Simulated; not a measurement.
# Perturbing Ta2O5

Base: a structure deposited in the COD, its atoms then relaxed with PBE in this cell.

```
Ta O
1.0
     3.67700    0.00000    0.00000
     0.00000    6.21700    0.00000
     0.00000    0.00000    7.79400
Ta O
4 10
Cartesian
  1.8385 3.1085 3.8970
  1.8385 3.1085 0.0000
  0.0000 0.0000 3.8970
  0.0000 0.0000 0.0000
  3.6718 4.2150 3.8970
  0.0052 2.0020 3.8970
  0.0052 4.2150 0.0000
  3.6718 2.0020 0.0000
  1.8385 3.1085 5.8455
  1.8385 3.1085 1.9485
  1.8385 0.0000 3.8970
  1.8385 0.0000 0.0000
  0.0000 0.0000 5.8455
  0.0000 0.0000 1.9485
```

Atoms are numbered from 1 in the order listed; like atoms form one site, named after its first atom.

The numbers come from a DFT calculation (PBE, plane waves and PAW (field gradients read without the response of the frozen cores, which leaves them typically 4 to 6 % off), scalar-relativistic, 420 eV cutoff, Γ-centred 6×4×3 k-points, Fermi–Dirac smearing 0.02 eV).

Task: Variant: z compressed by 4 %, ions relaxed. What happens to the gradients (10²¹ V/m²)?

Result: 

```json
{"site": "Ta1", "atoms": "1, 2", "V_zz base": "63.9", "η base": "0.80", "V_zz variant": "-83.6", "η variant": "0.84"}
{"site": "Ta3", "atoms": "3, 4", "V_zz base": "-46.5", "η base": "0.90", "V_zz variant": "57.9", "η variant": "0.15"}
{"site": "O5", "atoms": "5, 6, 7, 8", "V_zz base": "6.44", "η base": "0.54", "V_zz variant": "6.66", "η variant": "0.59"}
{"site": "O9", "atoms": "9, 10", "V_zz base": "-2.76", "η base": "0.71", "V_zz variant": "3.35", "η variant": "0.07"}
{"site": "O11", "atoms": "11, 12", "V_zz base": "7.10", "η base": "0.03", "V_zz variant": "7.49", "η variant": "0.04"}
{"site": "O13", "atoms": "13, 14", "V_zz base": "-2.45", "η base": "0.18", "V_zz variant": "2.55", "η variant": "0.03"}
```

The largest change of V_zz along a kept axis is on O11, from 7.10 to 7.49. The whole tensor moves most on Ta3, by 26.92 along its most changed direction. In per cent, |V_zz| changes by +3 to +6 on O (all sites that start above 0.5, bar those whose gradient vanishes or changes sign or whose main axis turns by over 40°). On Ta1, Ta3, O9, O13 the largest principal value lies along another axis in the second run, so the two V_zz can't be compared directly.

This high-symmetry form of Ta2O5 is unstable when cold, to bending of the straight metal–oxygen–metal chains of this idealised model. The symmetry of the cell holds that distortion back, wholly or in part, and it would change the field gradients, the more the larger the distortion. Without spin–orbit coupling the gradients at and beside Ta can be off by some per cent, at some sites by more.
For the base: At this cell the PBE pressure is 8 GPa (principal stresses up to 16 GPa in size), so it isn't the equilibrium cell of PBE. The entry's cell may itself be off. With a gap of 0.3 eV on this mesh, the gradients can still move by some per cent as the k-mesh gets denser.
For the variant: With a gap of 0.5 eV on this mesh, the gradients can still move by some per cent as the k-mesh gets denser. At this changed cell the PBE pressure is 22 GPa.

Timing: of two timed runs behind this (inputs of 14 atoms), the shorter needed 22 s of wall time and the longer 40 s, on one thread of Intel Xeon Platinum 8488C (Sapphire Rapids). Launch command: `dft run input.yaml --threads 1 --pin off --max-ram 3072MiB --backend cpu --events-out ev --progress --plain --runs-dir out`. The hosts were shared, and the program was a development build.
